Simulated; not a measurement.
The system is LuAs.

```
Lu As
1.0
     0.00000    2.83819    2.83819
     2.83819    0.00000    2.83819
     2.83819    2.83819    0.00000
Lu As
1 1
Direct
  0.50000 0.50000 0.50000
  0.00000 0.00000 0.00000
```

The cell is a database's computed one.

Base run:

* Program: an electronic-structure code
* Functional: PBEsol
* Potentials or basis: all-electron LAPW, non-relativistic
* Cutoff: 242 eV
* Density cutoff: 967 eV
* Basis error allowed: 0.001 eV/atom
* k mesh: 8 × 8 × 8
* Occupations: fermi-dirac, width 0.05 eV
* Spin: no spin polarisation

Its results: pressure 1.1 GPa.

Question: The run is repeated on the same cell with these changes: potentials or basis from all-electron LAPW, non-relativistic to all-electron LAPW, inner shells corrected to Dirac's equation. What comes out?

Answer: Pressure -2.8 GPa.

Caveats: relativity is left out, which matters for the heavier elements (some runs).

Not every run made on this cell is shown here.

Time and hardware: two timed runs behind this (PBEsol band structure; inputs of 2 atoms) took 16 s of wall time each, on one thread of AMD EPYC 7R43 (Zen 3). The hosts were shared, so the times are rough. The program was a development build.
